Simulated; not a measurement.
# Varying the input for Mg

The reference input for the program (plane-wave DFT with PAW):

```yaml
crystal:
  lattice:
    - [3.0502998005, 0.0, 0.0]
    - [-1.5251499003, 2.6416371164, 0.0]
    - [0.0, 0.0, 3.04483757]
  atoms:
    - { symbol: Mg, position: [0.0, 0.0, 0.0] }
basis:
  ecutwfc: 420
kpoints:
  mp_grid: { grid: [9, 9, 8] }
hamiltonian:
  xc: pbe
scf:
  occupations: { method: gaussian, width: 0.1 }
output:
  forces: true
  stress: true
  eigenvalues: true
```

Command:

```bash
dft run input.yaml --threads 1 --pin off --max-ram 1331MiB --backend cpu --events-out ev --progress --plain --runs-dir out
```

The run converges in 6 SCF iterations on 60 irreducible k-points: pressure 1.27 GPa, no gap.

Settings here are deliberately varied, not converged. Each trial's input is given as a difference from the reference's; energies are extrapolated to zero smearing where there is one, and pressure is positive in compression.

Trial 1 (the one atom moved, which only shifts the crystal as a whole):

```diff
 crystal:
   atoms:
-    - { symbol: Mg, position: [0.0, 0.0, 0.0] }
+    - { symbol: Mg, position: [0.0447179663, 0.0382304737, 0.0219503722] }
 kpoints:
-  mp_grid: { grid: [9, 9, 8] }
+  mp_grid: { grid: [3, 3, 2] }
+magnetization:
+  spin_polarized: true
```

The run converges in 8 SCF iterations on 6 irreducible k-points: energy 556 meV per atom above the reference, pressure 3.07 GPa, no gap, cell moment 0.77 μB. It warns that no starting moments were given.

Trial 2:

```diff
 kpoints:
-  mp_grid: { grid: [9, 9, 8] }
+  mp_grid: { grid: [4, 5, 4], shift: [0.25, 0.25, 0.25] }
 scf:
-  occupations: { method: gaussian, width: 0.1 }
+  occupations: { method: cold, width: "0.1 eV/atom" }
+  max_iter: 87
```

The program refuses the input:

```text
Error: YAML parse error: error: line 15 column 39: unknown unit factor `eV/atom`
```

Next try, with these keys changed back:

```diff
 scf:
-  occupations: { method: cold, width: "0.1 eV/atom" }
+  occupations: { method: gaussian, width: 0.1 }
```

The run converges in 6 SCF iterations on 80 irreducible k-points: energy 0.61 meV per atom above the reference, pressure 1.36 GPa, no gap. It warns that the mesh lowers the symmetry.

Trial 3 (volume scaled):

```diff
 crystal:
   lattice:
-    - [3.0502998005, 0.0, 0.0]
-    - [-1.5251499003, 2.6416371164, 0.0]
-    - [0.0, 0.0, 3.04483757]
+    - [2.7477780629, 0.0, 0.0]
+    - [-1.3738890315, 2.3796456064, 0.0]
+    - [0.0, 0.0, 2.7428575639]
 scf:
+  lower_state_search: "off"
```

The run converges in 6 SCF iterations on 60 irreducible k-points: energy 345 meV per atom above the reference, pressure 19.51 GPa, no gap.

Trial 4:

```diff
 scf:
-  occupations: { method: gaussian, width: 0.1 }
+  occupations: { method: cold, width: 0.061 }
+  convergence: { dr2_threshold: "1e-2 eV" }
 output:
+  dos: { projected: true }
```

The run converges in 2 SCF iterations on 60 irreducible k-points: energy 0.55 meV per atom above the reference, pressure 1.29 GPa, no gap. It warns that the SCF threshold is loose for the forces; that not every printed level is settled; that the SCF threshold is loose for the stress.

Trial 5:

```diff
 basis:
-  ecutwfc: 420
+  ecutwfc: 570
 kpoints:
-  mp_grid: { grid: [9, 9, 8] }
+  mp_grid: { grid: [7, 4, 7], shift: [0.55, 0.45, 0.43] }
```

The run converges in 6 SCF iterations on 196 irreducible k-points: energy 36.6 meV per atom above the reference, pressure 1.26 GPa, no gap. It warns that the mesh lowers the symmetry.

Trial 6:

```diff
 basis:
-  ecutwfc: 420
+  ecutwfc: "18 Ry"
 scf:
+  max_iter: 30
+  convergence: { dr2_threshold: "1e-7 eV" }
```

The run converges in 6 SCF iterations on 60 irreducible k-points: energy 256 meV per atom above the reference, pressure 1.20 GPa (unreliable at so low a cutoff), no gap. It warns that the cutoff lies under the recommended one, 420 eV for these potentials; that the SCF threshold is loose for the stress.

Timing: 7 of the runs behind this (PBE single point) needed 1.2 to 6 s of wall time each (median 2.1 s), on one thread (processor not recorded). The program was a development build.
